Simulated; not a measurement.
Bulk crystal (SnS) after relaxation:

```
Sn S
1.0
     2.05908   -5.90982    0.00000
     2.05908    5.90982    0.00000
     0.00000    0.00000    4.11907
Sn S
2 2
Direct
  0.87169 0.12831 0.25000
  0.12831 0.87169 0.75000
  0.65171 0.34829 0.25000
  0.34829 0.65171 0.75000
```

Miller indices refer to the conventional cell of Cmcm (No. 63), a = 4.118 Å, b = 11.820 Å, c = 4.119 Å, α = 90.00°, β = 90.00°, γ = 90.00°. The bulk's gap is 0.37 eV.

The (001) slab of 5 planes, 8.2 Å thick with 15 Å of vacuum as cut; outer planes SnS (top) and SnS (bottom).

The calculation used an electronic-structure code, DFT PBE, scalar-relativistic, plane waves, PAW. Cutoff 420 eV; k points 9×6×1 on the computed 10-atom cell (Γ-centred); Gaussian smearing, width 0.05 eV; no spin polarisation. A dipole correction removes the field between periodic images along c.

The slab's middle planes relax by over 3 % too, so it holds no bulk-like region.

Results for the relaxed slab:

| Property | Result |
| --- | --- |
| Surface energy (mean of both faces) | 0.26 J/m² |
| Gap of the slab on the mesh | 1.03 eV |

Relaxation lowers the energy by 0.181 J/m² a face; the largest move is 0.197 Å.

```json
{"plane (bottom to top)": "1", "atoms": "SnS", "spacing to next, bulk (Å)": "2.060", "relaxed (Å)": "1.822", "change (%)": "-11.5", "rumpling (Å)": "0.047"}
{"plane (bottom to top)": "2", "atoms": "SnS", "spacing to next, bulk (Å)": "2.060", "relaxed (Å)": "2.160", "change (%)": "+4.9", "rumpling (Å)": "0.053"}
{"plane (bottom to top)": "3", "atoms": "SnS", "spacing to next, bulk (Å)": "2.060", "relaxed (Å)": "2.160", "change (%)": "+4.9", "rumpling (Å)": "0.000"}
{"plane (bottom to top)": "4", "atoms": "SnS", "spacing to next, bulk (Å)": "2.060", "relaxed (Å)": "1.822", "change (%)": "-11.5", "rumpling (Å)": "0.053"}
{"plane (bottom to top)": "5", "atoms": "SnS", "spacing to next, bulk (Å)": "", "relaxed (Å)": "", "change (%)": "", "rumpling (Å)": "0.047"}
```

An odd mesh misses points on the zone edge, so a gap read on it can be too wide. Gaps are read on the k points sampled, so a band crossing between them can be missed.

The reference crystal is a form of SnS, which isn't its usual structure.

Wall time of the runs, where recorded: PBE cell relaxation (4 atoms), 22 s on 4 threads; PBE single point (2 runs, 4 to 10 atoms), 18 s to 2.2 min each on 1 to 4 threads; PBE relaxation (10 atoms), 12 min on one thread. They ran on Arm Neoverse V1 or Intel Xeon Platinum 8259CL (Skylake/Cascade Lake). Launch command of the longest: `dft run input.yaml --threads 1 --pin off --max-ram 2560MiB --backend cpu --events-out ev --progress --plain --runs-dir out`. The times give a sense of scale, and aren't a controlled comparison. The hosts were shared, so the times are rough. The program was a development build.
